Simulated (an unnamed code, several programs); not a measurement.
LiC (Immm) from a database structure, relaxed with PBE in the unnamed code (plane waves, PAW): it is orthorhombic, Immm (No. 71); conventional cell a = 3.628 Å, b = 4.830 Å, c = 5.369 Å, 11.76 Å³ an atom. Li is surrounded by 6 C at 2.20–2.38 Å; C is surrounded by 1 C at 1.26 Å and 6 Li at 2.20–2.38 Å. The cell was then scaled with its shape and fractional coordinates held, which makes it stiffer than a relaxed compression. Spin-unpolarised throughout; all numbers are computed.

| V (Å³/atom) | E (meV/atom) |
| --- | --- |
| 11.056 | 11.69 |
| 11.762 | 0.00 |
| 12.115 | 2.53 |
| 12.467 | 9.70 |

Q: Pass a cubic E = c₀ + c₁u + c₂u² + c₃u³, with u = V − 11.850 Å³, through these points.

A: c₀ = 0.16, c₁ = +3.629, c₂ = 20.796, c₃ = -2.6059 (meV and Å³).

Q: Where is the minimum, and what bulk modulus follows?

A: dE/du = 0 at u = -0.086, so V₀ = 11.76 Å³. B = V₀ d²E/dV² = 11.76 × (2c₂ + 6c₃u) = 11.76 × 42.934 = 505 meV/Å³, and 1 meV/Å³ is 0.16022 GPa: 81 GPa. A third-order Birch-Murnaghan fit to all five points gives 11.76 Å³ and 80 GPa.

Q: Predict the energy and the pressure at the withheld volume, 11.409 Å³.

A: With u = -0.441: E ≈ 2.83 meV and P = −dE/dV ≈ +2.60 GPa. The run gives 2.80 meV and, from its stress, +2.59 GPa.

Timing: 5 of the runs behind this (PBE single point; inputs of 4 atoms) needed 1.4 to 1.6 s of wall time each (median 1.6 s), on 2 threads of Arm Neoverse V2. Launch command: `dft run input.yaml --threads 2 --pin off --max-ram 2764MiB --backend cpu --events-out ev --progress --plain --runs-dir out`. The hosts were shared, so the times are rough. The unnamed code was a development build.
